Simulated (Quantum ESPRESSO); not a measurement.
ZnPt: equation of state with PBE

Crystal: ZnPt.

```
CELL_PARAMETERS angstrom
2.86400 0.00000 0.00000
0.00000 2.86400 0.00000
0.00000 0.00000 3.51000
ATOMIC_POSITIONS crystal
Pt 0.00000 0.00000 0.00000
Zn 0.50000 0.50000 0.50000
```

```
Program             : Quantum ESPRESSO 7.5
Task                : equation of state
Functional          : PBE
Potentials or basis : SSSP 1.3 efficiency PBE
Cutoff              : 748 eV
Density cutoff      : 5987 eV
k mesh              : 9 × 9 × 8
Occupations         : fermi-dirac, width 0.05 eV
Spin                : no spin polarisation
Mixing beta         : 0.5
Most SCF iterations : 120
SCF threshold       : 4e-10 Ry
```

| Property | Result |
| --- | --- |
| Equilibrium volume | 14.59 Å³/atom |
| Bulk modulus at fixed shape and positions | 175 GPa |
| Pressure derivative of the bulk modulus | 5.2 |

Energy against volume, from the lowest point:
```tsv
volume (Å³/atom)	energy (meV/atom)
13.532	49.19
13.820	24.88
14.107	9.22
14.395	1.22
14.683	0.00
14.971	4.77
15.259	14.84
```

All runs of the series together: 4.7 min on 1 thread of Arm Neoverse V1, on a shared host.

Caveat: the cell was scaled at fixed shape and fractional positions, which overstates the stiffness of a crystal with free parameters, most of all of layers and chains. The run has no spin-orbit coupling, so splittings on Pt are missing.
